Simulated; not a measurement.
Time and memory for Ta5N6

```yaml
crystal:
  lattice:
    - [5.176, 0.0, 0.0]
    - [-2.588, 4.48254749, 0.0]
    - [0.0, 0.0, 10.353]
  atoms:
    - { symbol: Ta, position: [0.3333333333, 0.6666666667, 0.0] }
    - { symbol: Ta, position: [0.6666666667, 0.3333333333, 0.5] }
    - { symbol: Ta, position: [0.6666666667, 0.3333333333, 0.0] }
    - { symbol: Ta, position: [0.3333333333, 0.6666666667, 0.5] }
    - { symbol: Ta, position: [0.32, 0.0, 0.25] }
    - { symbol: Ta, position: [0.32, 0.32, 0.75] }
    - { symbol: Ta, position: [0.0, 0.32, 0.25] }
    - { symbol: Ta, position: [0.68, 0.0, 0.75] }
    - { symbol: Ta, position: [0.68, 0.68, 0.25] }
    - { symbol: Ta, position: [0.0, 0.68, 0.75] }
    - { symbol: "N", position: [0.34, 0.0, 0.625] }
    - { symbol: "N", position: [0.34, 0.34, 0.125] }
    - { symbol: "N", position: [0.0, 0.34, 0.625] }
    - { symbol: "N", position: [0.66, 0.0, 0.125] }
    - { symbol: "N", position: [0.66, 0.66, 0.625] }
    - { symbol: "N", position: [0.0, 0.66, 0.125] }
    - { symbol: "N", position: [0.0, 0.66, 0.375] }
    - { symbol: "N", position: [0.66, 0.66, 0.875] }
    - { symbol: "N", position: [0.66, 0.0, 0.375] }
    - { symbol: "N", position: [0.0, 0.34, 0.875] }
    - { symbol: "N", position: [0.34, 0.34, 0.375] }
    - { symbol: "N", position: [0.34, 0.0, 0.875] }
kpoints:
  mp_grid: { grid: [7, 7, 3] }
scf:
  occupations: { method: fermi_dirac, width: 0.05 }
hamiltonian:
  xc: pbe
  pseudopotentials: { kind: paw, frozen_core: stored }
output:
  forces: true
  stress: true
  populations: true
  efg: { quadrupole_moments_barn: { Ta: 3.17, "N": 0.02044 } }
```

```sh
dft run input.yaml --threads 1 --pin off --max-ram 3072MiB --backend cpu --events-out ev --progress --plain --runs-dir out
```

It runs on 1 thread of Intel Xeon Platinum 8259CL CPU @ 2.50GHz (Skylake/Cascade Lake) (x86_64; 8 cores open to the job, memory cap 3.0 GiB, no GPU), a shared host with a load of 0.3 a core.

(1) How much time and memory should be set aside?

Answers

(1) About 34 s of wall time (31 s of CPU time) and 0.76 GiB. The run holds 190 valence electrons in 117 bands, about 4733 plane waves a k-point and 16 irreducible k-points, and took 8 SCF iterations. Times on a shared host vary by tens of per cent.
